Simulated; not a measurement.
Si2W: the effect of Hubbard term

Si2W:

```
W Si
1.0
     4.61685    0.00000    0.00000
    -2.30843    3.99831    0.00000
     0.00000    0.00000    6.65322
W Si
3 6
Cartesian
  2.3084 0.0000 3.3266
  1.1542 1.9992 5.5444
  -1.1542 1.9992 1.1089
  1.1332 0.6542 1.1089
  3.4837 0.6542 5.5444
  0.0000 1.3085 3.3266
  1.1753 3.3441 1.1089
  -1.1753 3.3441 5.5444
  2.3084 2.6899 3.3266
```

Measurements of this composition are mostly on another form, of space group No. 139.

Alike in all runs:

| Item | Value |
| --- | --- |
| Program | unnamed code |
| Task | single point |
| Functional | LDA |
| Potentials or basis | built-in PAW |
| Cutoff | 420 eV (not typed: the program's choice for these potentials) |
| k mesh | 5 × 5 × 3 |
| Occupations | fermi-dirac, width 0.05 eV |
| Spin | no spin polarisation |
| Hubbard projectors | ortho-atomic (the default) |
| Double counting | fll (the default) |

```csv
Hubbard term,gap on the mesh (eV),pressure (GPa),largest force (eV/Å)
none,0.40,-9.3,0.07
W d U = 2 eV,0.54,-9.7,0.06
W d U = 3 eV,0.62,-9.9,0.05
W d U = 4 eV,0.72,-10.1,0.04
W d U = 5 eV,0.83,-10.2,0.03
W d U = 6 eV,0.95,-10.3,0.01
W d U = 8 eV,?,?,?
```

What does the run with Hubbard term W d U = 8 eV give?

gap on the mesh 1.16 eV; pressure -10.1 GPa; largest force 0.02 eV/Å.

Worked out: A parabola through the other rows of the gap on the mesh, of slope 0.15 eV per eV there, extrapolates to 1.23 eV, against the run's 1.16. A straight line through the other rows of the pressure, of slope -0.17 GPa per eV, extrapolates to -10.7 GPa, against the run's -10.1. A straight line through the other rows of the largest force, of slope -0.00971 eV/Å per eV, extrapolates to 0.00 eV/Å, against the run's 0.02.

Caveats: odd divisions of the mesh miss points on the zone boundary, where band edges often lie, so the gap on the mesh can be too wide; spin-orbit coupling is left out, which moves the levels of the heavy elements; the PAW data sets come from PBE, with cores solved anew for the run's functional, which leaves a small shift of forces and pressure; the U is typed as a test and isn't derived for this compound (some runs).

A k mesh can miss the band edges.

Wall-clock times with 9 atoms in the input: LDA single point, 1.7 s; LDA+U single point (6 runs), 2.5 to 3 s each. They ran on 4 threads of Arm Neoverse V1. Launch command: `dft run input.yaml --threads 4 --pin off --max-ram 11264MiB --backend cpu --events-out ev --progress --plain --runs-dir out`. Each time covers all that its run computed. The hosts were shared with other jobs. The program was a development build.
